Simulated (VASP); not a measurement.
Here is a VASP 6.6.1 calculation.

INCAR

```
PREC     = Accurate       # precision mode
ENCUT    = 520            # plane-wave cutoff, eV
EDIFF    = 1E-6           # SCF threshold, eV
ISMEAR   = 0              # smearing method
SIGMA    = 0.1            # smearing width, eV
LREAL    = F              # projectors in reciprocal space
LASPH    = T              # aspherical terms in the spheres
NELM     = 100            # most SCF steps
ALGO     = Fast           # electronic algorithm
ISIF     = 2              # what is computed and relaxed
LWAVE    = F              # write WAVECAR
LCHARG   = F              # write CHGCAR
GGA      = PE             # functional
NBANDS   = 45             # bands
```

Contents of KPOINTS:

```
regular mesh
0
Gamma
  4 4 4
```

Contents of POSCAR:

```
BaAg2GeS4
1.0
   -3.4140000000      3.4140000000      4.0085000000
    3.4140000000     -3.4140000000      4.0085000000
    3.4140000000      3.4140000000     -4.0085000000
Ba Ag Ge S
1 2 1 4
Direct
    0.0000000000      0.0000000000      0.0000000000
    0.7500000000      0.2500000000      0.5000000000
    0.2500000000      0.7500000000      0.5000000000
    0.5000000000      0.5000000000      0.0000000000
    0.5323000000      0.5323000000      0.3766000000
    0.4677000000      0.8443000000      0.0000000000
    0.1557000000      0.1557000000      0.6234000000
    0.8443000000      0.4677000000      0.0000000000
```

Potentials or basis: VASP PAW PBE potentials, release 64 (Ba_sv, Ag, Ge_d, S).

The run is started by

```sh
$ cat potpaw_PBE.64/Ba_sv/POTCAR potpaw_PBE.64/Ag/POTCAR potpaw_PBE.64/Ge_d/POTCAR potpaw_PBE.64/S/POTCAR > POTCAR
$ mpirun -np 1 vasp_std > vasp.out
```

Problem. What does it give for the pressure?

Solution. 2.3 GPa.

Problem. Estimate the band gap on the k mesh.

Solution. 0.59 eV, indirect (least direct gap 1.22 eV).

Problem. Estimate the largest force.

Solution. 0.373 eV/Å.

Stress tensor (GPa, compression positive):
```
2.18 0.00 0.00
0.00 2.18 0.00
0.00 0.00 2.63
```

Caveat: spin-orbit coupling is left out, which moves the levels of the heavy elements. A k mesh can miss the band edges.

The PBE single point behind this (8 atoms in its input) took 5.2 min (wall time) on one MPI rank of Intel Xeon 6975P-C (Granite Rapids). The host was shared with other jobs.
